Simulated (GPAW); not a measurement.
Input of a GPAW 26.7.0 run:

Contents of run.py:

```python
from ase.dft.bandgap import bandgap
from ase.io import read, write
from gpaw import GPAW

atoms = read('AlAs.cif')

calc = GPAW(mode='fd',
            h=0.16,
            xc='PBE',
            kpts={'size': (8, 8, 8), 'gamma': True},
            occupations={'name': 'fermi-dirac', 'width': 0.05},
            nbands=11,
            convergence={'density': 1e-05, 'energy': 1e-05},
            maxiter=150,
            txt='gpaw.txt')
atoms.calc = calc
energy = atoms.get_potential_energy()
forces = atoms.get_forces()
calc.write('gs.gpw')
write('result.traj', atoms)
print(f'Energy: {energy:.6f} eV')
print('Forces (eV/A):')
print(forces.round(4))
print('Fermi level:', round(calc.get_fermi_level(), 4), 'eV')
print(f'Gap: {bandgap(calc)[0]:.4f} eV, direct: {bandgap(calc, direct=True)[0]:.4f} eV')

path = atoms.cell.bandpath('GXWKGLUWLK,UX', npoints=80, eps=1e-4)
bs_calc = calc.fixed_density(kpts=path, symmetry='off', nbands=21,
                             convergence={'bands': 'CBM+6.0', 'eigenstates': 1e-6}, txt='bands.txt')
bs = bs_calc.band_structure()
bs.write('bs.json')
print(f'Gap on the path: {bandgap(bs_calc)[0]:.4f} eV')
```

Contents of AlAs.cif:

```cif
data_AlAs
_cell_length_a 4.00279007
_cell_length_b 4.00279007
_cell_length_c 4.00279007
_cell_angle_alpha 60.00000000
_cell_angle_beta 60.00000000
_cell_angle_gamma 60.00000000
_space_group_name_H-M_alt 'P1'
_space_group_name_Hall 'P 1'
_space_group_IT_number 1
loop_
_space_group_symop_operation_xyz
'x,y,z'
loop_
_atom_site_label
_atom_site_type_symbol
_atom_site_symmetry_multiplicity
_atom_site_Wyckoff_symbol
_atom_site_fract_x
_atom_site_fract_y
_atom_site_fract_z
_atom_site_occupancy
As1 As 1 a 0.7500000000 0.7500000000 0.7500000000 1
Al1 Al 1 a 0.0000000000 0.0000000000 0.0000000000 1
```

Potentials or basis: GPAW PAW data sets (gpaw-data 1.2.1), fd.

Launch:

```console
$ OMP_NUM_THREADS=1 python run.py
```

What does it give for the band gap on the k mesh?

1.43 eV, indirect (least direct gap 2.06 eV).

Predict the band gap along the path.

1.43 eV, indirect (least direct gap 2.06 eV).

Levels at the corners of the path, in eV from the valence-band top:
```csv
point,band 1,band 2,band 3,band 4,band 5,band 6,band 7,band 8
Γ,-11.86,0.00,0.00,0.00,2.06,4.29,4.29,4.29
X,-9.89,-5.43,-2.17,-2.17,1.43,2.29,10.35,10.35
W,-9.86,-5.09,-3.18,-2.83,4.33,5.65,5.72,6.07
K,-9.92,-5.18,-3.41,-1.80,2.24,4.98,8.19,8.35
Γ,-11.86,0.00,0.00,0.00,2.06,4.29,4.29,4.29
L,-10.44,-5.57,-0.82,-0.82,2.15,4.68,4.68,7.77
U,-9.92,-5.18,-3.41,-1.80,2.24,4.98,8.19,8.35
W,-9.86,-5.09,-3.18,-2.83,4.33,5.65,5.72,6.07
L,-10.44,-5.57,-0.82,-0.82,2.15,4.68,4.68,7.77
K,-9.92,-5.18,-3.41,-1.80,2.24,4.98,8.19,8.35
U,-9.92,-5.18,-3.41,-1.80,2.24,4.98,8.19,8.35
X,-9.89,-5.43,-2.17,-2.17,1.43,2.29,10.35,10.35
```

Caveat: the real-space grid adds noise to forces.

Time and hardware: the PBE band structure behind this (2 atoms in its input) took 96 s on one thread of Intel Xeon Platinum 8375C (Ice Lake). The host was shared with other jobs, which can slow a run.
